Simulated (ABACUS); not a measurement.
Ga2O3:

```xyz
10
Lattice="2.5879 1.4655 4.3652 -2.3592 1.5419 4.2134 0.1805 -3.3804 4.4091" Properties=species:S:1:pos:R:3 pbc="T T T"
Ga    0.0309   -0.1426    4.5307
Ga    0.0656   -0.0339    1.8673
Ga    0.2201   -0.1871    8.3629
Ga    0.3181   -0.3293   11.0919
O    -0.7770    1.4584    7.5681
O    -0.4914   -1.9835    7.6013
O     1.9957   -0.0728    7.6518
O     1.2031   -1.8266    5.4588
O     0.9167    1.4940    5.4508
O    -1.4356   -0.2417    5.3545
```

The cell isn't the ideal one: all atoms moved at random, sigma 0.05 Å a component, cell strained at random, sigma 0.1.

Below is the output of ABACUS 3.10.1 for this cell. Logs are shortened: lines on timing, memory, paths and dates and some standing lists are left out, and cuts for length are marked.

```text
ABACUS v3.10.1

               Atomic-orbital Based Ab-initio Computation at UStc

 ------------------------------------------------------------------------------------

 READING GENERAL INFORMATION
                           global_out_dir = OUT.Ga2O3/
                           global_in_card = INPUT
                               pseudo_dir = ./
                              orbital_dir = ./
                                    DSIZE = 4
                                    GSIZE = 1

 READING UNITCELL INFORMATION
                                    ntype = 2
                  lattice constant (Bohr) = 1.88973
              lattice constant (Angstrom) = 1

 READING ATOM TYPE 1
                               atom label = Ga
                      L=0, number of zeta = 2
                      L=1, number of zeta = 2
                      L=2, number of zeta = 2
             number of atom for this type = 4

 READING ATOM TYPE 2
                               atom label = O
                      L=0, number of zeta = 2
                      L=1, number of zeta = 2
                      L=2, number of zeta = 1
             number of atom for this type = 6

                        TOTAL ATOM NUMBER = 10
DIRECT COORDINATES
    atom                   x                   y                   z     mag                  vx                  vy                  vz
taud_Ga1            0.3249716100        0.3703114500        0.3519828200  0.0000        0.0000000000        0.0000000000        0.0000000000
taud_Ga2            0.1472539800        0.1444032200        0.1397379000  0.0000        0.0000000000        0.0000000000        0.0000000000
taud_Ga3            0.6408440500        0.6581364900        0.6333663000  0.0000        0.0000000000        0.0000000000        0.0000000000
taud_Ga4            0.8465612600        0.8593385000        0.8563770900  0.0000        0.0000000000        0.0000000000        0.0000000000
[... 386 lines left out ...]
----------------------------------------------------------
 E_KohnSham     -810.3274465720      -11025.0705191691
 E_KS(sigma->0) -810.3274465710      -11025.0705191561
 E_Harris       -810.3274453499      -11025.0705025422
 E_band         -1.7358989090        -23.6181163139
 E_one_elec     -240.6341159340      -3273.9951098953
 E_Hartree      201.8146353241       2745.8289802005
 E_xc           -218.2916277835      -2970.0099635504
 E_Ewald        -553.2163381767      -7526.8944258980
 E_entropy(-TS) -0.0000000019        -0.0000000260
 E_descf        0.0000000000         0.0000000000
 E_exx          0.0000000000         0.0000000000
 E_Fermi        0.7487096239         10.1867170331
----------------------------------------------------------

 charge density convergence is achieved
 final etot is -11025.070519 eV
 EFERMI = 10.186717033 eV
The vacuum level is 6.0107043371 eV

 STATE ENERGY(eV) AND OCCUPATIONS    NSPIN == 1
 1/148 kpoint (Cartesian) = 0.0000 0.0000 0.0000 (2974 pws)
       1       -9.70640     0.00680272
       2       -8.36785     0.00680272
       3       -8.03166     0.00680272
       4       -7.91801     0.00680272
       5       -7.56268     0.00680272
       6       -7.08942     0.00680272
[... 320 lines left out ...]
      52        18.9656    7.61525e-79
      53        19.8939    6.58164e-87

[... levels at 142 further k points ...]

 correction force for each atom along direction 1 is 2.53478e-07
 correction force for each atom along direction 2 is 1.24943e-07
 correction force for each atom along direction 3 is 7.31565e-07
------------------------------------------------------------------------------------------
 TOTAL-FORCE (eV/Angstrom)
------------------------------------------------------------------------------------------
                       Ga1         4.9030800656         1.4971012919        -0.4611417980
                       Ga2         0.0063633169        -0.4852456882        -0.8448186147
                       Ga3        -0.0691681194        -0.6000442053        -1.1055373490
                       Ga4         0.6007227261        -0.1178639414         0.6052974387
                        O1         0.0616503970        -0.1674626998        -0.5072871421
                        O2        -0.3298694390         0.4397904948        -0.2303606096
                        O3        -0.5065188968        -1.0010110269        -0.7024872965
                        O4         0.0535000499         0.0621738880         0.7614640846
                        O5        -0.0319011181         0.7794514940        -0.1551892536
                        O6        -4.6878589822        -0.4068896072         2.6400605402
------------------------------------------------------------------------------------------

----------------------------------------------------------------
 TOTAL-STRESS (KBAR)
----------------------------------------------------------------
        94.3720559561        33.0129957765       -98.3082890641
        33.0129957765      -184.4650192272        33.5057654860
       -98.3082890641        33.5057654860       149.2415524465
----------------------------------------------------------------
 TOTAL-PRESSURE: 19.716196 KBAR

 --------------------------------------------
 !FINAL_ETOT_IS -11025.0705191691049549 eV
 --------------------------------------------
```

Write the input and the command behind it.

Single point with PBE, no spin polarisation. The files as run (others can give the same):

INPUT
```
INPUT_PARAMETERS
suffix              Ga2O3
calculation         scf
basis_type          lcao
pseudo_dir          ./
orbital_dir         ./
symmetry            1
dft_functional      pbe
ecutwfc             100
pseudo_rcut         7
nspin               1
nbands              53
ks_solver           genelpa
smearing_method     fd
smearing_sigma      0.00367493
scf_thr             1e-07
scf_nmax            100
mixing_type         broyden
mixing_beta         0.7
cal_force           1
cal_stress          1
out_mul             1
out_chg             1
out_pot             2
out_elf             1
```

STRU
```
ATOMIC_SPECIES
Ga 69.7230 Ga.upf
O 15.9990 O.upf

NUMERICAL_ORBITAL
Ga_confined-atom_8au_2s2p2d.orb
O_confined-atom_6au_2s2p1d.orb

LATTICE_CONSTANT
1.8897261246

LATTICE_VECTORS
2.5879344300 1.4654706900 4.3651750000
-2.3591855900 1.5418598700 4.2133677300
0.1805294000 -3.3803639000 4.4090976800

ATOMIC_POSITIONS
Direct

Ga
0.0
4
0.3249716100 0.3703114500 0.3519828200 1 1 1
0.1472539800 0.1444032200 0.1397379000 1 1 1
0.6408440500 0.6581364900 0.6333663000 1 1 1
0.8465612600 0.8593385000 0.8563770900 1 1 1

O
0.0
6
0.5572311100 0.9595837400 0.2478168800 1 1 1
0.2492532400 0.5542121100 0.9476260700 1 1 1
0.9584709700 0.2475453700 0.5499700200 1 1 1
0.4495668700 0.0408968600 0.7539059100 1 1 1
0.7462856700 0.4362255500 0.0805447400 1 1 1
0.0795612400 0.7293467100 0.4386722800 1 1 1
```

KPT
```
K_POINTS
0
Gamma
7 7 6 0 0 0
```

Potentials or basis: PseudoDojo NC SR 0.4.1 PBE standard, DZP LCAO (the cutoffs set its grid).
Launch:
```sh
$ OMP_NUM_THREADS=1 mpirun -np 4 abacus > log
```

Caveat: the atomic orbitals were generated for these runs and aren't a published set; an odd mesh through Γ misses points on the zone boundary, where band edges often lie; the basis of atomic orbitals isn't converged, which shifts pressures, moduli and gaps; forces of over 1 eV/Å show positions far from the minimum, so gaps and moduli don't describe the material at rest.

Time and hardware: the PBE single point behind this (10 atoms in its input) needed 38 s of wall time on 4 MPI ranks of Intel Xeon 6975P-C (Granite Rapids). The host was shared with other jobs.
